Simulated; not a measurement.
ZrRu as a strained film

Method: DFT PBE, scalar-relativistic, plane waves, PAW. Run with 420 eV cutoff, 14×14×14 k-mesh, Gaussian smearing of 0.10 eV, no spin polarisation.

The relaxed crystal:

```yaml
crystal:
  lattice:
    - [3.27014, 0.00000, 0.00000]
    - [0.00000, 3.27014, 0.00000]
    - [0.00000, 0.00000, 3.27014]
  atoms:
    - { symbol: Zr, position: [0.50000, 0.50000, 0.50000] }
    - { symbol: Ru, position: [0.00000, 0.00000, 0.00000] }
```

The a-b plane is strained alike in both directions, as on a substrate, while c and the atoms relax within the symmetry that the strain leaves. Stress is positive in compression; energies are free energies at the smearing used, per atom. In a metal the modulus and the response of c depend on the k mesh and the smearing, and in simple metals such as Al they can be off by tens of per cent.

```
strain (%) c (Å)  σ in plane (GPa)  ΔE (meV/atom)
      -4.5  3.4043             16.25          82.49
      -3.0  3.3463             11.39          37.30
      -1.5  3.3038              5.74           9.31
      +0.0  3.2701             -0.01           0.00
      +1.5  3.2407             -5.38           8.98
      +3.0  3.2143            -10.33          35.05
      +4.5  3.1893            -14.73          76.91
```

**Question.** Get the biaxial modulus twice, from the stresses and from the energies of the innermost pair.

**Answer.** From stress: M = −Δσ/Δε = (5.74 − (-5.38)) / 0.030 = 371 GPa. Two in-plane directions each store σε/2, so the energy density is Mε²: M = (mean ΔE)/(V ε²) = 9.14 meV / (17.485 Å³ × 0.015²) × 0.16022 GPa Å³/meV = 372 GPa. The two agree.

**Question.** How well does Mε², with M from the stresses, predict the outermost points?

**Answer.** 81.9 meV predicted against 82.5 computed at -4.5 %; 81.9 meV predicted against 76.9 computed at +4.5 %. The departures hold terms beyond second order and the noise of the energies.

**Question.** How does c respond, and up to what thickness can a film with 1 % or 2 % misfit stay coherent on a thick substrate?

**Answer.** c answers with ε_c = −0.64 ε. In an isotropic solid that ratio is 2ν/(1 − ν), so ν = r/(2 + r) = 0.24. A film of thickness h stores Mε²h per area, 37.1 mJ/m² per nm at 1 %. The Matthews–Blakeslee balance for pure edge misfit dislocations, h = b/(8πf(1 + ν)) × (ln(h/b) + 1), with b taken as the in-plane vector a = 3.27 Å, solved by iteration, gives 3.5 nm at f = 1 % and 1.2 nm at 2 %. This is an isotropic estimate in which the moduli cancel; the real Burgers vector, glide system, anisotropy and slow kinetics can shift it by a factor of a few, mostly upward.

Wall times with 2 atoms in the input, where recorded: PBE single point, 6.4 s; PBE cell relaxation (6 runs), 26 to 59 s each. They ran on one thread (processor not recorded). Launch command of the longest: `dft run input.yaml --threads 1 --pin off --max-ram 1331MiB --backend cpu --events-out ev --progress --plain --runs-dir out`. This isn't a like-for-like benchmark. The program was a development build.
